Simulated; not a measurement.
## MnAu: the effect of functional

MnAu:

```xyz
2
Lattice="3.2098 0.0000 0.0000 0.0000 3.2098 0.0000 0.0000 0.0000 3.3318" Properties=species:S:1:pos:R:3 pbc="T T T"
Au    0.0000    0.0000    0.0000
Mn    1.6049    1.6049    1.6659
```

The cell comes from a database or a generator and needn't be the stable form of this composition.

The cell isn't the ideal one: volume scaled by 1.02.

Alike in all runs:

| Quantity | Value |
| --- | --- |
| Program | unnamed code |
| Task | single point |
| Potentials or basis | built-in PAW |
| k mesh | 8 × 8 × 8 |
| Occupations | fermi-dirac, width 0.05 eV |
| Spin | collinear spin, ferromagnetic start |
| Starting moments | [0.0, 4.0] μB |

| functional | cutoff | pressure (GPa) | moment (μB) |
| --- | --- | --- | --- |
| LDA | 420 eV (not typed: the program's choice for these potentials) | -14.5 | 4.08 |
| PBEsol | 420 eV (not typed: the program's choice for these potentials) | -9.5 | 4.16 |
| r2SCAN | 500 eV (not typed: the program's choice for these potentials) | ? | ? |

Task: What does the run with functional r2SCAN give?

Result: Pressure -3.9 GPa; moment 4.36 μB.

Caveats: the PAW data sets come from PBE, with cores solved anew for the run's functional, which leaves a small shift of forces and pressure; the magnetic or orbital state may not be the lowest (some runs).

Runs at the PBE level aren't shown here.

Wall times with 2 atoms in the input: LDA single point, 15 s; PBEsol single point, 16 s; r2SCAN single point, 36 s. They ran on 2 threads of Intel Xeon at 2.5 GHz (Skylake/Cascade Lake). The times give a sense of scale, and aren't a controlled comparison. The hosts were shared, so the times are rough. The program was a development build.
